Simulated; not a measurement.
NiTe2 (Melonite):

```xyz
3
Lattice="3.8610 0.0000 0.0000 -1.9305 3.3437 0.0000 0.0000 0.0000 5.2970" Properties=species:S:1:pos:R:3 pbc="T T T"
Te    1.9305    1.1146    3.9727
Te    0.0000    2.2291    1.3242
Ni    0.0000    0.0000    0.0000
```

Base run:

- Program: an electronic-structure code
- Functional: PBEsol
- Potentials or basis: built-in PAW
- Cutoff: 420 eV
- Density cutoff: 1680 eV
- k mesh: 8 × 8 × 5
- Occupations: fermi-dirac, width 0.05 eV
- Spin: collinear spin, ferromagnetic start
- Starting moments: [0.0, 0.0, 1.0] μB
- Hubbard terms: Ni d U = 4 eV

Its results: band gap on the k mesh none (metal or under the smearing width); pressure -3.3 GPa; net moment 0.20 μB per cell; site moments Te +0.00; Ni +0.19 μB; largest force 0.219 eV/Å.

Q: The run is repeated on the same cell with these changes: hubbard terms from Ni d U = 4 eV to Ni d U = 6 eV. What comes out?

A: Band gap on the k mesh none (metal or under the smearing width); pressure -2.9 GPa; net moment 0.33 μB per cell; site moments Te -0.02; Ni +0.39 μB; largest force 0.180 eV/Å.

Caveats: the magnetic or orbital state may not be the lowest; the PAW data sets come from PBE, with cores solved anew for the run's functional, which leaves a small shift of forces and pressure; the U is typed as a test and isn't derived for this compound.

Not every run made on this cell is shown here.

Run times: of two timed runs behind this (PBEsol+U band structure; inputs of 3 atoms), the shorter took 31 s of wall time and the longer 46 s, on 2 threads of Intel Xeon Platinum 8259CL (Skylake/Cascade Lake). Launch command: `dft run input.yaml --threads 2 --pin off --max-ram 5632MiB --backend cpu --events-out ev --progress --plain --runs-dir out`. The hosts were shared with other jobs. The program was a development build.
